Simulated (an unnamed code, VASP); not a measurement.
One calculation of HgS, two programs

INCAR

```
SYSTEM = HgS
ALGO     = Normal         ! electronic algorithm
EDIFF    = 1E-7           ! SCF threshold, eV
ENCUT    = 500            ! plane-wave cutoff, eV
GGA      = PE             ! functional
ISIF     = 2              ! what is computed and relaxed
ISMEAR   = -1             ! smearing method
LASPH    = .TRUE.         ! aspherical terms in the spheres
LCHARG   = .FALSE.        ! write CHGCAR
LREAL    = .FALSE.        ! projectors in reciprocal space
LWAVE    = .FALSE.        ! write WAVECAR
NBANDS   = 16             ! bands
NELM     = 80             ! most SCF steps
PREC     = Accurate       ! precision mode
SIGMA    = 0.05           ! smearing width, eV
```

File KPOINTS:

```
k-points
0
G
  8 8 8
  0 0 0
```

File POSCAR:

```
HgS
1.0
    0.0000000000      2.9258500000      2.9258500000
    2.9258500000      0.0000000000      2.9258500000
    2.9258500000      2.9258500000      0.0000000000
Hg S
1 1
Direct
    0.0000000000      0.0000000000      0.0000000000
    0.7500000000      0.7500000000      0.7500000000
```

Contents of KPOINTS_OPT:

```
path GXWKGLUWLK,UX
20
line-mode
reciprocal
 0.0000000000  0.0000000000  0.0000000000  G
 0.5000000000  0.0000000000  0.5000000000  X

 0.5000000000  0.0000000000  0.5000000000  X
 0.5000000000  0.2500000000  0.7500000000  W

 0.5000000000  0.2500000000  0.7500000000  W
 0.3750000000  0.3750000000  0.7500000000  K

 0.3750000000  0.3750000000  0.7500000000  K
 0.0000000000  0.0000000000  0.0000000000  G

 0.0000000000  0.0000000000  0.0000000000  G
 0.5000000000  0.5000000000  0.5000000000  L

 0.5000000000  0.5000000000  0.5000000000  L
 0.6250000000  0.2500000000  0.6250000000  U

 0.6250000000  0.2500000000  0.6250000000  U
 0.5000000000  0.2500000000  0.7500000000  W

 0.5000000000  0.2500000000  0.7500000000  W
 0.5000000000  0.5000000000  0.5000000000  L

 0.5000000000  0.5000000000  0.5000000000  L
 0.3750000000  0.3750000000  0.7500000000  K

 0.6250000000  0.2500000000  0.6250000000  U
 0.5000000000  0.0000000000  0.5000000000  X
```

The input input.yaml:

```yaml
crystal:
  lattice:
    - [0.0, 2.92585, 2.92585]
    - [2.92585, 0.0, 2.92585]
    - [2.92585, 2.92585, 0.0]
  atoms:
    - { symbol: Hg, position: [0.0, 0.0, 0.0] }
    - { symbol: S, position: [0.75, 0.75, 0.75] }
hamiltonian:
  xc: pbe
  pseudopotentials: { kind: paw }
kpoints:
  mp_grid: { grid: [8, 8, 8] }
  band_path:
    path:
      - [[0.0, 0.0, 0.0], [0.5, 0.0, 0.5], [0.5, 0.25, 0.75], [0.375, 0.375, 0.75], [0.0, 0.0, 0.0], [0.5, 0.5, 0.5], [0.625, 0.25, 0.625], [0.5, 0.25, 0.75], [0.5, 0.5, 0.5], [0.375, 0.375, 0.75]]
      - [[0.625, 0.25, 0.625], [0.5, 0.0, 0.5]]
    npoints: 14
scf:
  occupations: { method: fermi_dirac, width: 0.05 }
  n_extra_bands: 6
output:
  forces: true
  stress: true
  eigenvalues: true
  fatbands: false
```

Measurements of this composition are mostly on another form, of space group No. 152.

Alike in both runs: task band structure; functional PBE; k mesh 8 × 8 × 8; occupations fermi-dirac, width 0.05 eV; no spin polarisation.

|  | VASP | unnamed code |
| --- | --- | --- |
| version | VASP 6.6.1 | unnamed code |
| potentials or method | VASP PAW PBE potentials, release 64 (Hg, S) | unnamed-code PAW |
| plane-wave cutoff (eV) | 500 | 420 |
| valence electrons in the cell | 18 | 26 |

VASP gave:

```
gap on the k mesh at the Fermi level (eV) : none
pressure (GPa)                            : 4.6
```

Question: What did the unnamed code give for the same quantities?

Answer: gap on the k mesh at the Fermi level (eV): none; pressure (GPa): 4.3.

A gap of «none» marks a metal or a gap that the smearing closes. With one functional, cell and mesh, what is left measures potentials, basis and numerics. The two sets of potentials don't hold the same shells in valence.

Caveats: spin-orbit coupling is left out, which moves the levels of the heavy elements.

How long it took:

- unnamed code: 3.9 s of wall time on 2 threads of an Arm Neoverse V1, started by `dft run input.yaml --threads 2 --pin off --max-ram 5632MiB --backend cpu --events-out ev --progress --plain --runs-dir out`.

Each time is that of a single run on a host shared with other jobs, which can slow it. A run may also have computed things that aren't shown. The unnamed code was a development build.
